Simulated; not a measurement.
**Settings and field gradients in NbPO5**

Cell: an entry of the Crystallography Open Database (COD) (listed for 600 K).

```cif
data_NbPO5
_symmetry_space_group_name_H-M 'P4/nmm:1'
_symmetry_Int_Tables_number 129
_cell_length_a 6.4035
_cell_length_b 6.4035
_cell_length_c 4.1281
_cell_angle_alpha 90.000
_cell_angle_beta 90.000
_cell_angle_gamma 90.000
loop_
_atom_site_label
_atom_site_type_symbol
_atom_site_symmetry_multiplicity
_atom_site_Wyckoff_symbol
_atom_site_fract_x
_atom_site_fract_y
_atom_site_fract_z
Nb Nb 2 c 0.5000 0.0000 0.7815
P P 2 b 0.5000 0.5000 0.5000
O5 O 2 c 0.5000 0.0000 0.2046
O7 O 8 i 0.0000 0.1943 0.2876
```

One atom of each set is listed.

Reference run. Computed with an electronic-structure code: DFT, PBE, plane waves and PAW, scalar-relativistic, 420 eV cutoff, Γ-centred 4×4×6 k-points, Fermi–Dirac smearing 0.02 eV.

It gives V_zz (10²¹ V/m²) O7 9.59 (η 0.01), Nb 1.93 (η 0.00), P 1.24 (η 0.00), among others. Each of these runs changes the input as listed (caps on SCF iterations aside):

A. scf.occupations.method: fermi_dirac → gaussian; scf.occupations.width: 0.02 → 0.15
B. hamiltonian.dispersion: not typed → d3bjatm; kpoints.mp_grid.grid: [4, 4, 6] → [1, 1, 2]

**Question.** How does each run end, and how far do the gradients move?

**Answer.** 

```csv
run,O7 V_zz (η),Nb V_zz (η),P V_zz (η),"largest change of a gradient tensor, all atoms",note
A,9.59 (0.01),1.93 (0.00),1.24 (0.00),0.00,converged
B,8.04 (0.09),2.68 (0.00),4.21 (0.00),2.97,converged; mesh coarser than the reference's
```

Run B moves them most, on P (V_zz from 1.24 to 4.21).

In run B the shift comes from kpoints.mp_grid.grid: the other keys steer the path to self-consistency or leave the density as it is.

On the reference run: The calculated pressure of 8 GPa (PBE) comes partly from the unrelaxed atoms: it is 4.8 GPa once they are relaxed in the same cell. The largest force is 0.6 eV/Å, so the atoms aren't at the calculated equilibrium and relaxing them would move these values. Without spin–orbit coupling (the program notes it for Nb) the gradients can shift by some per cent, and by up to a factor of two, as the program warns.

Cost: 4 timed runs behind this (inputs of 14 atoms) needed 8 to 95 s of wall time each, on one thread of Intel Xeon Platinum 8488C (Sapphire Rapids). Launch command: `dft run input.yaml --threads 1 --pin off --max-ram 2560MiB --backend cpu --events-out ev --progress --plain --runs-dir out`. The hosts were shared, so the times are rough. The program was a development build.
